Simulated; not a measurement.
# How far is PAW off for TiCo₂?

```yaml
crystal:
  lattice:
    - [0.00000, 3.35200, 3.35200]
    - [3.35200, 0.00000, 3.35200]
    - [3.35200, 3.35200, 0.00000]
  atoms:
    - { symbol: Ti, position: [0.50000, 0.50000, 0.50000] }
    - { symbol: Ti, position: [0.75000, 0.75000, 0.75000] }
    - { symbol: Co, position: [0.12500, 0.12500, 0.12500] }
    - { symbol: Co, position: [0.62500, 0.12500, 0.12500] }
    - { symbol: Co, position: [0.12500, 0.12500, 0.62500] }
    - { symbol: Co, position: [0.12500, 0.62500, 0.12500] }
```

Atom numbers follow the list: Ti1, Ti2, Co3, Co4, Co5, Co6.

The conventional cell has a = 6.704 Å, b = 6.704 Å, c = 6.704 Å, α = 90.00°, β = 90.00°, γ = 90.00°. Ti (atom 1) is surrounded by 12 Co at 2.78 Å and 4 Ti at 2.90 Å. Around Co (atom 3) lie 6 Co at 2.37 Å.

The geometry is COD entry 1525441, unchecked; take it as a test cell. It is an old determination, and later ones may differ.

Other magnetic orders may lie lower; this is the state that the run reached.

Levels of theory: DFT, PBE, PAW with the program's default frozen-core files, scalar-relativistic; DFT, PBE, all-electron PAW with datasets made for the crystal, scalar-relativistic; DFT, PBE, all-electron LAPW, scalar-relativistic.

For PAW: a Γ-centred 7×7×7 k mesh, Fermi–Dirac smearing of 0.08 eV, cutoff 420 eV, spin-polarised from start moments Co3 2, Co4 2, Co5 2, Co6 2 μB. The crystal-made all-electron datasets (AE datasets) take a cutoff of 340 eV at this cell. LAPW targets a basis error of 1 meV/atom. The runs share mesh, smearing and spin set-up. Plane-wave (PAW) pressures include the program's estimate of the Pulay term.

Stress and pressure are positive in compression.

In a metal, gradients converge slowly with the k mesh: the values move by tens of per cent from one mesh to another, at times in sign, so only the comparison on one mesh counts.

Levels count from the Fermi level.

```csv
quantity,PAW,AE datasets,LAPW
pressure (GPa),-3.55,-3.53,-3.53
moment of the cell (μB),2.161,2.193,2.192
highest filled spin-up level at Γ (eV),-0.641,-0.640,-0.640
lowest empty spin-up level at Γ (eV),0.329,0.322,0.322
highest filled spin-up level at X (eV),-0.219,-0.226,-0.226
lowest empty spin-up level at X (eV),0.812,0.807,0.807
field gradient Vzz at Co3 (10²¹ V/m²),-2.72,-2.62,–
```

PAW's pressure differs from the LAPW value by -0.02 GPa. Datasets made for the crystal and LAPW share parts of one code, so their agreement isn't an independent check.

Time and hardware: 3 timed runs behind this (inputs of 6 atoms) took 33 to 93 s of wall time each, on 2 threads (processor not recorded). The program was a development build.
